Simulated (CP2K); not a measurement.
# CuO (Tenorite) (Cc) in CP2K: a series of runs

Runs on CuO (Tenorite). Level: PBEsol. Tasks: band structure.

All numbers are computed with CP2K 2026.2; they aren't measurements. Logs are shortened: lines on timing, memory, paths and dates and some standing lists are left out, and cuts for length are marked.

**1. The undisturbed crystal**

Symmetry: Cc, No. 9, monoclinic system. Conventional cell: a = 4.689 Å, b = 3.427 Å, c = 5.132 Å, α = 90.00°, β = 99.65°, γ = 90.00°. Cu (site symmetry 1) is surrounded by 4 O at 1.91 to 2.02 Å. Around O (site symmetry 1) lie 4 Cu at 1.91 to 2.02 Å.

**2. Band structure, PBEsol (strain_c = 0)**

cuo_bands.inp reads:

```
&GLOBAL
  PROJECT cuo_bands
  RUN_TYPE ENERGY_FORCE
  PRINT_LEVEL LOW
&END GLOBAL
&FORCE_EVAL
  METHOD QS
  STRESS_TENSOR ANALYTICAL
  &DFT
    BASIS_SET_FILE_NAME BASIS_MOLOPT_UZH
    POTENTIAL_FILE_NAME POTENTIAL_UZH
    &MGRID
      CUTOFF 600
      REL_CUTOFF 60
      NGRIDS 5
    &END MGRID
    &QS
      METHOD GPW
      EPS_DEFAULT 1.0E-9
    &END QS
    &KPOINTS
      SCHEME MONKHORST-PACK 10 10 5
      GAMMA_CENTERED T
      SYMMETRY T
      SYMMETRY_BACKEND SPGLIB
    &END KPOINTS
    &SCF
      SCF_GUESS ATOMIC
      EPS_SCF 1.0E-6
      MAX_SCF 100
      ADDED_MOS 20
      CHOLESKY OFF
      EPS_EIGVAL 1.0E-7
      &DIAGONALIZATION ON
        ALGORITHM STANDARD
      &END DIAGONALIZATION
      &MIXING ON
        METHOD BROYDEN_MIXING
        ALPHA 0.4
        BETA 1.5
        NBUFFER 8
      &END MIXING
      &SMEAR ON
        METHOD FERMI_DIRAC
        ELECTRONIC_TEMPERATURE 580.23
      &END SMEAR
    &END SCF
    &XC
      &XC_FUNCTIONAL
        &GGA_X_PBE_SOL
        &END GGA_X_PBE_SOL
        &GGA_C_PBE_SOL
        &END GGA_C_PBE_SOL
      &END XC_FUNCTIONAL
    &END XC
    &PRINT
      &KPOINTS ON
      &END KPOINTS
      &MULLIKEN ON
      &END MULLIKEN
      &MO ON
        ENERGIES T
        OCCUPATION_NUMBERS T
        &EACH
          QS_SCF 0
        &END EACH
        ADD_LAST NUMERIC
      &END MO
      &BAND_STRUCTURE
        FILE_NAME bands.bs
        ADDED_MOS 4
        &KPOINT_SET
          UNITS B_VECTOR
          NPOINTS 8
          SPECIAL_POINT GAMMA 0.00000000 0.00000000 0.00000000
          SPECIAL_POINT Y -0.50000000 -0.50000000 0.00000000
          SPECIAL_POINT F -0.52494629 -0.52494629 0.32564155
          SPECIAL_POINT L -0.50000000 -0.50000000 0.50000000
          SPECIAL_POINT I -0.63367809 -0.36632191 0.50000000
        &END KPOINT_SET
        &KPOINT_SET
          UNITS B_VECTOR
          NPOINTS 8
          SPECIAL_POINT I1 -0.36632191 0.36632191 0.50000000
          SPECIAL_POINT Z 0.00000000 0.00000000 0.50000000
          SPECIAL_POINT F1 -0.47505371 -0.47505371 0.67435845
        &END KPOINT_SET
        &KPOINT_SET
          UNITS B_VECTOR
          NPOINTS 8
          SPECIAL_POINT Y -0.50000000 -0.50000000 0.00000000
          SPECIAL_POINT X1 -0.61263141 -0.38736859 0.00000000
        &END KPOINT_SET
        &KPOINT_SET
          UNITS B_VECTOR
          NPOINTS 8
          SPECIAL_POINT X -0.38736859 0.38736859 0.00000000
          SPECIAL_POINT GAMMA 0.00000000 0.00000000 0.00000000
          SPECIAL_POINT N -0.50000000 0.00000000 0.00000000
        &END KPOINT_SET
        &KPOINT_SET
          UNITS B_VECTOR
          NPOINTS 8
          SPECIAL_POINT M -0.50000000 0.00000000 0.50000000
          SPECIAL_POINT GAMMA 0.00000000 0.00000000 0.00000000
        &END KPOINT_SET
      &END BAND_STRUCTURE
    &END PRINT
  &END DFT
  &SUBSYS
    &CELL
      A 2.9039840190 0.0000000000 0.0000000000
      B 0.8821136913 2.7667668167 0.0000000000
      C -0.6948036751 -0.5077417171 5.0594363927
      PERIODIC XYZ
    &END CELL
    &COORD
      SCALED
      Cu  0.4968000000 0.0032000000 0.5000000000
      Cu  0.0032000000 0.4968000000 0.0000000000
      O   0.4056000000 0.5714000000 0.7537000000
      O   0.5714000000 0.4056000000 0.2537000000
    &END COORD
    &KIND Cu
      BASIS_SET TZVP-MOLOPT-PBE-GTH-q11
      POTENTIAL GTH-PBE-q11
    &END KIND
    &KIND O
      BASIS_SET TZVP-MOLOPT-PBE-GTH-q6
      POTENTIAL GTH-PBE-q6
    &END KIND
    &PRINT
      &ATOMIC_COORDINATES ON
      &END ATOMIC_COORDINATES
      &CELL ON
      &END CELL
      &SYMMETRY ON
      &END SYMMETRY
    &END PRINT
  &END SUBSYS
  &PRINT
    &FORCES ON
    &END FORCES
    &STRESS_TENSOR ON
    &END STRESS_TENSOR
  &END PRINT
&END FORCE_EVAL
```

Potentials or basis: POTENTIAL_UZH Cu GTH-PBE-q11, O GTH-PBE-q6; TZVP-MOLOPT-PBE-GTH basis.

Launch:

```sh
> OMP_NUM_THREADS=1 mpirun -n 4 cp2k.psmp -i cuo_bands.inp -o cuo_bands.out
```

cuo_bands.out:

```text

 CP2K| version string:                                       CP2K version 2026.2
 CP2K| Input file name                                             cuo_bands.inp

 GLOBAL| Force Environment number                                              1
 GLOBAL| Basis set file name                                    BASIS_MOLOPT_UZH
 GLOBAL| Potential file name                                       POTENTIAL_UZH
 GLOBAL| MM Potential file name                                     MM_POTENTIAL
 GLOBAL| Coordinate file name                                      __STD_INPUT__
 GLOBAL| Method name                                                        CP2K
 GLOBAL| Project name                                                  cuo_bands
 GLOBAL| Run type                                                   ENERGY_FORCE
 GLOBAL| FFT library                                                       FFTW3
 GLOBAL| Diagonalization library                                       ScaLAPACK
 GLOBAL| Cholesky decomposition library                                ScaLAPACK
 GLOBAL| DGEMM library                                                      BLAS
 GLOBAL| Direct generalized diagonalization requested                          F
 GLOBAL| Matrix multiplication library                                 ScaLAPACK
 GLOBAL| Global print level                                                  LOW
 GLOBAL| Total number of message passing processes                             4
 GLOBAL| Number of threads for this process                                    1
 GLOBAL| CPU model name                                                  UNKNOWN

 CELL| Volume [angstrom^3]:                                            40.650784
 CELL| Vector a [angstrom]:       2.904     0.000     0.000   |a| =     2.903984
 CELL| Vector b [angstrom]:       0.882     2.767     0.000   |b| =     2.903984
 CELL| Vector c [angstrom]:      -0.695    -0.508     5.059   |c| =     5.132100
 CELL| Angle (b,c), alpha [degree]:                                    97.780819
 CELL| Angle (a,c), beta  [degree]:                                    97.780819
 CELL| Angle (a,b), gamma [degree]:                                    72.316432
 CELL| Numerically orthorhombic:                                              NO
 CELL| Periodicity                                                           XYZ

 CELL_REF| Volume [angstrom^3]:                                        40.650784
 CELL_REF| Vector a [angstrom     2.904     0.000     0.000   |a| =     2.903984
 CELL_REF| Vector b [angstrom     0.882     2.767     0.000   |b| =     2.903984
 CELL_REF| Vector c [angstrom    -0.695    -0.508     5.059   |c| =     5.132100
 CELL_REF| Angle (b,c), alpha [degree]:                                97.780819
 CELL_REF| Angle (a,c), beta  [degree]:                                97.780819
 CELL_REF| Angle (a,b), gamma [degree]:                                72.316432
 CELL_REF| Numerically orthorhombic:                                          NO
 CELL_REF| Periodicity                                                       XYZ
[... 10 lines left out ...]

  Total number of            - Atomic kinds:                                   2
                             - Atoms:                                          4
                             - Shell sets:                                     4
[... 156 lines left out ...]
 MO|      5              -0.003890              -0.105860               2.000000
 MO|      6               0.003324               0.090458               2.000000
[... 588 lines left out ...]
 MO|     36               1.359153              36.984447               0.000000
 MO|     37               1.409368              38.350864               0.000000
 MO| Sum:                                                              34.000000
 MO| E(Fermi):            0.211479 a.u.          5.754650 eV

 [... the levels of further k-points ...]

 !-----------------------------------------------------------------------------!
                     Mulliken Population Analysis

 #  Atom  Element  Kind  Atomic population                           Net charge
       1     Cu       1         10.206321                              0.793679
       2     Cu       1         10.206270                              0.793730
       3     O        2          6.793703                             -0.793703
       4     O        2          6.793707                             -0.793707
 # Total charge                             34.000000                  0.000000

 !-----------------------------------------------------------------------------!

 KPOINTS| Band Structure Calculation
 KPOINTS| Number of k-point sets                                               5
 KPOINTS| Number of added MOs/bands                                            4
 KPOINTS| Number of k-points in set    1                                      33
 KPOINTS| In units of b-vector [2pi/Bohr]
 KPOINTS| Special point     1       GAMMA     0.000000     0.000000     0.000000
 KPOINTS| Special point     2           Y    -0.500000    -0.500000     0.000000
 KPOINTS| Special point     3           F    -0.524946    -0.524946     0.325642
 KPOINTS| Special point     4           L    -0.500000    -0.500000     0.500000
 KPOINTS| Special point     5           I    -0.633678    -0.366322     0.500000
 KPOINTS| Number of k-points in set    2                                      17
 KPOINTS| In units of b-vector [2pi/Bohr]
 KPOINTS| Special point     1          I1    -0.366322     0.366322     0.500000
 KPOINTS| Special point     2           Z     0.000000     0.000000     0.500000
 KPOINTS| Special point     3          F1    -0.475054    -0.475054     0.674358
 KPOINTS| Number of k-points in set    3                                       9
 KPOINTS| In units of b-vector [2pi/Bohr]
 KPOINTS| Special point     1           Y    -0.500000    -0.500000     0.000000
 KPOINTS| Special point     2          X1    -0.612631    -0.387369     0.000000
 KPOINTS| Number of k-points in set    4                                      17
 KPOINTS| In units of b-vector [2pi/Bohr]
 KPOINTS| Special point     1           X    -0.387369     0.387369     0.000000
 KPOINTS| Special point     2       GAMMA     0.000000     0.000000     0.000000
 KPOINTS| Special point     3           N    -0.500000     0.000000     0.000000
 KPOINTS| Number of k-points in set    5                                       9
 KPOINTS| In units of b-vector [2pi/Bohr]
 KPOINTS| Special point     1           M    -0.500000     0.000000     0.500000
 KPOINTS| Special point     2       GAMMA     0.000000     0.000000     0.000000

 ENERGY| Total FORCE_EVAL ( QS ) energy [hartree]           -127.256663380454114

 FORCES| Atomic forces [hartree/bohr]
 FORCES|   Atom     x               y               z               |f|
 FORCES|      1 -6.26300499E-03 -1.34663208E-02  5.00681140E-03   1.56727531E-02
 FORCES|      2 -1.46998694E-02 -1.84416792E-03  5.04819099E-03   1.56515605E-02
 FORCES|      3  1.36147217E-02  3.27756858E-03 -4.85726006E-03   1.48221483E-02
 FORCES|      4  7.38506291E-03  1.18231024E-02 -5.22325861E-03   1.48864816E-02
 FORCES| Sum     3.69102667E-05 -2.09817783E-04 -2.55162635E-05
 FORCES| Total atomic force                                       2.14562228E-04

 STRESS| Analytical stress tensor [bar]
 STRESS|                        x                   y                   z
 STRESS|      x        1.35439371825E+04  -8.18054510047E+03  -1.43580809707E+04
 STRESS|      y       -8.18054510047E+03   1.87593360617E+04  -1.04766872232E+04
 STRESS|      z       -1.43580809707E+04  -1.04766872232E+04   2.99914163467E+03
 STRESS| 1/3 Trace                                             1.17674716263E+04
 STRESS| Determinant                                          -7.25373490221E+12

 STRESS| Eigenvectors and eigenvalues of the analytical stress tensor [bar]
 STRESS|                        1                   2                   3
 STRESS| Eigenvalues  -1.26377236396E+04   2.32023323265E+04   2.47378061919E+04
 STRESS|      x           0.533449217812      0.602824240166     -0.593325262806
 STRESS|      y           0.389521562839      0.447575006579      0.804953144953
 STRESS|      z           0.750802826380     -0.660514609190      0.003945497025
```

It took 63 s on 4 MPI ranks of Arm Neoverse V2, shared host.

What came out:

```yaml
Free_energy: -3462.8299 eV
Pressure: 1.2 GPa
Largest_force: 0.806 eV/Å
Band_gap_on_the_k_mesh: none (metal or under the smearing width)
Mulliken_charges: Cu +0.79; O -0.79 e
```

Forces on the atoms (eV/Å):
```
Cu  -0.322 -0.692  0.257
Cu  -0.756 -0.095  0.260
O    0.700  0.169 -0.250
O    0.380  0.608 -0.269
```

Stress tensor (GPa, compression positive):
```
 1.35 -0.82 -1.44
-0.82  1.88 -1.05
-1.44 -1.05  0.30
```

Levels at the corners of the path, in eV from the Fermi level:
| point | band 15 | band 16 | band 17 | band 18 | band 19 | band 20 |
| --- | --- | --- | --- | --- | --- | --- |
| Γ | -2.13 | -1.73 | 0.21 | 0.95 | 1.46 | 5.70 |
| Y | -1.64 | -1.13 | -0.58 | 1.10 | 3.05 | 6.73 |
| F | -1.28 | -1.24 | -0.62 | 0.20 | 3.98 | 5.88 |
| L | -1.21 | -1.21 | -0.41 | -0.41 | 4.96 | 4.96 |
| I | -1.40 | -1.40 | -0.29 | -0.29 | 5.61 | 5.61 |
| I1 | -1.40 | -1.40 | -0.29 | -0.29 | 5.61 | 5.61 |
| Z | -1.50 | -1.50 | 0.25 | 0.25 | 3.69 | 3.69 |
| F1 | -1.28 | -1.24 | -0.62 | 0.20 | 3.98 | 5.88 |
| Y | -1.64 | -1.13 | -0.58 | 1.10 | 3.05 | 6.73 |
| X1 | -1.39 | -1.32 | -1.20 | 0.91 | 4.63 | 6.92 |
| X | -1.39 | -1.32 | -1.20 | 0.91 | 4.63 | 6.92 |
| Γ | -2.13 | -1.73 | 0.21 | 0.95 | 1.46 | 5.70 |
| N | -1.52 | -1.31 | -0.04 | 0.30 | 4.59 | 5.96 |
| M | -1.65 | -1.57 | -0.07 | 0.77 | 4.85 | 6.27 |
| Γ | -2.13 | -1.73 | 0.21 | 0.95 | 1.46 | 5.70 |

Caveat: Mulliken charges move with the basis; the potentials were made for another functional, which shifts forces and pressure; the basis of atomic orbitals isn't converged, which shifts pressures, moduli and gaps; the run has no spin polarisation; semilocal functionals often make such compounds metallic where correlation or magnetic order opens a gap, which also shifts bond lengths.

**3. Band structure, PBEsol (strain_c = -0.02)**

cuo_bands.inp: that of step 2 with these lines changed.

```diff
@@ -76,5 +76,5 @@
           SPECIAL_POINT Y -0.50000000 -0.50000000 0.00000000
-          SPECIAL_POINT F -0.52494629 -0.52494629 0.32564155
+          SPECIAL_POINT F -0.52597489 -0.52597489 0.32601908
           SPECIAL_POINT L -0.50000000 -0.50000000 0.50000000
-          SPECIAL_POINT I -0.63367809 -0.36632191 0.50000000
+          SPECIAL_POINT I -0.63438665 -0.36561335 0.50000000
         &END KPOINT_SET
@@ -83,5 +83,5 @@
           NPOINTS 8
-          SPECIAL_POINT I1 -0.36632191 0.36632191 0.50000000
+          SPECIAL_POINT I1 -0.36561335 0.36561335 0.50000000
           SPECIAL_POINT Z 0.00000000 0.00000000 0.50000000
-          SPECIAL_POINT F1 -0.47505371 -0.47505371 0.67435845
+          SPECIAL_POINT F1 -0.47402511 -0.47402511 0.67398092
         &END KPOINT_SET
@@ -91,3 +91,3 @@
           SPECIAL_POINT Y -0.50000000 -0.50000000 0.00000000
-          SPECIAL_POINT X1 -0.61263141 -0.38736859 0.00000000
+          SPECIAL_POINT X1 -0.61247216 -0.38752784 0.00000000
         &END KPOINT_SET
@@ -96,3 +96,3 @@
           NPOINTS 8
-          SPECIAL_POINT X -0.38736859 0.38736859 0.00000000
+          SPECIAL_POINT X -0.38752784 0.38752784 0.00000000
           SPECIAL_POINT GAMMA 0.00000000 0.00000000 0.00000000
@@ -113,3 +113,3 @@
       B 0.8821136913 2.7667668167 0.0000000000
-      C -0.6948036751 -0.5077417171 5.0594363927
+      C -0.6948036751 -0.5077417171 4.9582476648
       PERIODIC XYZ
```

Potentials or basis: POTENTIAL_UZH Cu GTH-PBE-q11, O GTH-PBE-q6; TZVP-MOLOPT-PBE-GTH basis.

Launch:

```sh
> OMP_NUM_THREADS=1 mpirun -n 4 cp2k.psmp -i cuo_bands.inp -o cuo_bands.out
```

cuo_bands.out:

```text

 CP2K| version string:                                       CP2K version 2026.2
 CP2K| Input file name                                             cuo_bands.inp

 GLOBAL| Force Environment number                                              1
 GLOBAL| Basis set file name                                    BASIS_MOLOPT_UZH
 GLOBAL| Potential file name                                       POTENTIAL_UZH
 GLOBAL| MM Potential file name                                     MM_POTENTIAL
 GLOBAL| Coordinate file name                                      __STD_INPUT__
 GLOBAL| Method name                                                        CP2K
 GLOBAL| Project name                                                  cuo_bands
 GLOBAL| Run type                                                   ENERGY_FORCE
 GLOBAL| FFT library                                                       FFTW3
 GLOBAL| Diagonalization library                                       ScaLAPACK
 GLOBAL| Cholesky decomposition library                                ScaLAPACK
 GLOBAL| DGEMM library                                                      BLAS
 GLOBAL| Direct generalized diagonalization requested                          F
[... 830 lines left out ...]
 KPOINTS| Special point     1           M    -0.500000     0.000000     0.500000
 KPOINTS| Special point     2       GAMMA     0.000000     0.000000     0.000000

 ENERGY| Total FORCE_EVAL ( QS ) energy [hartree]           -127.255955377077754

 FORCES| Atomic forces [hartree/bohr]
 FORCES|   Atom     x               y               z               |f|
 FORCES|      1 -6.78811477E-03 -1.51334112E-02  5.47394742E-03   1.74660453E-02
 FORCES|      2 -1.64466082E-02 -1.83249131E-03  5.49556054E-03   1.74370333E-02
 FORCES|      3  1.35563874E-02  5.73548862E-03 -5.31909325E-03   1.56513329E-02
 FORCES|      4  9.69447092E-03  1.10395932E-02 -5.67681228E-03   1.57506058E-02
 FORCES| Sum     1.61353624E-05 -1.90820716E-04 -2.63975595E-05
 FORCES| Total atomic force                                       1.93312510E-04

 STRESS| Analytical stress tensor [bar]
 STRESS|                        x                   y                   z
 STRESS|      x        4.99197129768E+04  -4.87996847447E+03  -2.18106542251E+04
 STRESS|      y       -4.87996847447E+03   5.30327959497E+04  -1.59223493219E+04
 STRESS|      z       -2.18106542251E+04  -1.59223493219E+04   7.38611881439E+04
 STRESS| 1/3 Trace                                             5.89378990235E+04
 STRESS| Determinant                                           1.52506786173E+14

 STRESS| Eigenvectors and eigenvalues of the analytical stress tensor [bar]
 STRESS|                        1                   2                   3
 STRESS| Eigenvalues   2.98027320155E+04   5.65984511333E+04   9.04125139215E+04
 STRESS|      x           0.688541124594     -0.589691704787     -0.422107584684
 STRESS|      y           0.502823051532      0.807628427414     -0.308067041534
 STRESS|      z           0.522570663729     -0.000128596577      0.852595968131
```

It took 65 s on 4 MPI ranks of Arm Neoverse V2, shared host.

Results:

```
Free energy            : -3462.8106 eV
Pressure               : 5.9 GPa
Largest force          : 0.898 eV/Å
Band gap on the k mesh : none (metal or under the smearing width)
Mulliken charges       : Cu +0.79; O -0.79 e
```

Forces in eV/Å, atoms in the order of the input:
```
Cu  -0.349 -0.778  0.281
Cu  -0.846 -0.094  0.283
O    0.697  0.295 -0.274
O    0.499  0.568 -0.292
```

Levels at the corners of the path, in eV from the Fermi level:
```csv
point,band 15,band 16,band 17,band 18,band 19,band 20
Γ,-2.20,-1.74,0.23,0.99,1.53,5.63
Y,-1.67,-1.20,-0.62,1.10,2.90,6.83
F,-1.33,-1.31,-0.65,0.17,3.86,5.87
L,-1.28,-1.28,-0.44,-0.44,4.89,4.89
I,-1.47,-1.47,-0.31,-0.31,5.59,5.59
I1,-1.47,-1.47,-0.31,-0.31,5.59,5.59
Z,-1.58,-1.58,0.26,0.26,3.75,3.75
F1,-1.33,-1.31,-0.65,0.17,3.86,5.87
Y,-1.67,-1.20,-0.62,1.10,2.90,6.83
X1,-1.43,-1.37,-1.26,0.91,4.51,7.03
X,-1.43,-1.37,-1.26,0.91,4.51,7.03
Γ,-2.20,-1.74,0.23,0.99,1.53,5.63
N,-1.59,-1.37,-0.04,0.31,4.73,6.00
M,-1.70,-1.63,-0.09,0.80,4.89,6.39
Γ,-2.20,-1.74,0.23,0.99,1.53,5.63
```

Caveat: Mulliken charges move with the basis; the potentials were made for another functional, which shifts forces and pressure; the basis of atomic orbitals isn't converged, which shifts pressures, moduli and gaps; the run has no spin polarisation; semilocal functionals often make such compounds metallic where correlation or magnetic order opens a gap, which also shifts bond lengths.

[end of part 1 of 2]
